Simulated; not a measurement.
Clean, relaxed (100) surface of GaN, space group P6_3mc (No. 186), its top face closed with Cl (H on the anions), its bottom face closed with H (top face towards +c; held atoms: 1, 2, 3, 4, 5, 6, 7, 8, 9, 10, 11, 12):

```yaml
crystal:
  lattice:
    - [6.39313, 0.00000, 0.00000]
    - [0.00000, 5.20857, 0.00000]
    - [0.00000, 0.00000, 25.98099]
  atoms:
    - { symbol: Ga, position: [0.50000, 0.00081, 0.36426] }
    - { symbol: Ga, position: [0.00000, 0.00081, 0.36426] }
    - { symbol: N, position: [0.50000, 0.62419, 0.36426] }
    - { symbol: N, position: [0.00000, 0.62419, 0.36426] }
    - { symbol: Ga, position: [0.75000, 0.50081, 0.39978] }
    - { symbol: Ga, position: [0.25000, 0.50081, 0.39978] }
    - { symbol: N, position: [0.75000, 0.12419, 0.39978] }
    - { symbol: N, position: [0.25000, 0.12419, 0.39978] }
    - { symbol: Ga, position: [0.75000, 0.00081, 0.47081] }
    - { symbol: Ga, position: [0.25000, 0.00081, 0.47081] }
    - { symbol: N, position: [0.75000, 0.62419, 0.47081] }
    - { symbol: N, position: [0.25000, 0.62419, 0.47081] }
    - { symbol: Ga, position: [0.00000, 0.49944, 0.50667] }
    - { symbol: Ga, position: [0.50000, 0.49944, 0.50667] }
    - { symbol: N, position: [0.00000, 0.12311, 0.50697] }
    - { symbol: N, position: [0.50000, 0.12311, 0.50697] }
    - { symbol: Ga, position: [0.00000, 0.99769, 0.57768] }
    - { symbol: Ga, position: [0.50000, 0.99769, 0.57768] }
    - { symbol: N, position: [0.00000, 0.62373, 0.57753] }
    - { symbol: N, position: [0.50000, 0.62373, 0.57753] }
    - { symbol: Ga, position: [0.25000, 0.50554, 0.61432] }
    - { symbol: Ga, position: [0.75000, 0.50554, 0.61432] }
    - { symbol: N, position: [0.25000, 0.13012, 0.61146] }
    - { symbol: N, position: [0.75000, 0.13012, 0.61146] }
    - { symbol: H, position: [0.50000, 0.09691, 0.30659] }
    - { symbol: H, position: [0.00000, 0.09691, 0.30659] }
    - { symbol: H, position: [0.50000, 0.55714, 0.32720] }
    - { symbol: H, position: [0.00000, 0.55714, 0.32720] }
    - { symbol: Cl, position: [0.25000, 0.64013, 0.69347] }
    - { symbol: Cl, position: [0.75000, 0.64013, 0.69347] }
    - { symbol: H, position: [0.25000, 0.05939, 0.64857] }
    - { symbol: H, position: [0.75000, 0.05939, 0.64857] }
```

The calculation used DFT PBE+D3(BJ), scalar-relativistic, plane waves, PAW. Plane waves to 420 eV, a k mesh through Γ of 3×3×1 on the computed 35-atom cell and Gaussian smearing (0.05 eV); no spin polarisation. The cell repeats along c with a dipole correction in the vacuum.

H2O is put on the top face, one molecule per 33.3 Å², and relaxed from 2 starts; the cell is lengthened along c to keep the vacuum. E_ads is per molecule, from the clean relaxed slab and the free relaxed molecule; negative means bound; no zero-point or thermal terms, forces under 0.04 eV/Å, and the free molecule is spin-polarised where open-shell. Heights count from the highest slab atom. Δp counts per cell along +c.

```json
{"start": "flat, lowest atom O over a bridge Cl-Cl site", "E_ads (eV)": "-0.38", "molecule": "whole", "lowest atom's height (Å)": "0.42", "shortest contact": "O–H 2.19 Å", "Δp (e·Å)": "+0.126"}
{"start": "random tilt, lowest atom H over a top Cl site", "E_ads (eV)": "-0.38", "molecule": "whole", "lowest atom's height (Å)": "0.41", "shortest contact": "O–H 2.20 Å", "Δp (e·Å)": "+0.135"}
```

Each end is the local minimum that its start leads to.

Wall times, where recorded: PBE+D3(BJ) cell relaxation (4 atoms), 4.7 s on 8 threads; PBE+D3(BJ) single point (3 runs, 3 to 35 atoms), 1.7 to 33 s each on 4 threads; PBE+D3(BJ) relaxation (3 runs, 32 to 35 atoms), 33 s to 33 min each on 4 threads. They ran on various AMD EPYC, Arm Neoverse and Intel Xeon processors. Launch command of the longest: `dft run input.yaml --threads 4 --pin off --max-ram 10240MiB --backend cpu --events-out ev --progress --plain --runs-dir out`. The times give a sense of scale, and aren't a controlled comparison. The hosts were shared, and the program was a development build.
